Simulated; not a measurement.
CsO under strain

Computed with DFT LDA, scalar-relativistic, plane waves, PAW. Settings: 420 eV cutoff, 8×6×4 k-mesh, Gaussian smearing of 0.02 eV, no spin polarisation.

Starting point, cell and atoms relaxed:

```
CELL_PARAMETERS angstrom
4.18784 0.00000 0.00000
0.00000 6.20672 0.00000
0.00000 0.00000 7.29879
ATOMIC_POSITIONS crystal
Cs 0.00000 0.00000 0.25194
Cs 0.00000 0.00000 0.74806
Cs 0.50000 0.50000 0.75194
Cs 0.50000 0.50000 0.24806
O 0.50000 0.11769 0.50000
O 0.50000 0.88231 0.50000
O 0.00000 0.61769 0.00000
O 0.00000 0.38231 0.00000
```

Deformation: c alone is stretched, the rest of the cell is held and the atoms relax, all within the symmetry that the strain leaves. Energies are extrapolated to zero smearing. Gaps are Kohn–Sham gaps over the whole zone.

Spin-orbit coupling is left out, which matters for the bands and energies of heavy elements.

```tsv
strain (%)	ΔE (meV/atom)	a (Å)	b (Å)	c (Å)	gap (eV)
-4.5	11.9	4.188	6.207	6.970	1.70
-3.0	5.0	4.188	6.207	7.080	1.69
-1.5	1.2	4.188	6.207	7.189	1.68
+0.0	0.0	4.188	6.207	7.299	1.67
+1.5	1.1	4.188	6.207	7.408	1.66
+3.0	4.3	4.188	6.207	7.518	1.65
+4.5	9.0	4.188	6.207	7.627	1.64
```

Task: What stiffness (1/V) d²E/dε² at zero strain does a cubic fit over all points give?

Result: A cubic fit gives (1/V) d²E/dε² = 70 GPa at zero strain (the elastic constant along c at held a and b).

Task: How fast does the gap move with strain on either side?

Result: -6 meV per percent on the compressed side and -7 meV per percent on the stretched side.

Cost: 14 of the runs behind this (inputs of 8 atoms) took 22 s to 2.5 min of wall time each (median 70 s), on one thread of Arm Neoverse V1 or Intel Xeon Platinum 8375C (Ice Lake). For example: LDA single point, 22 s; LDA relaxation (6 runs), 1.7 to 2.5 min each. Each time covers all that its run computed. The hosts were shared, and the program was a development build.
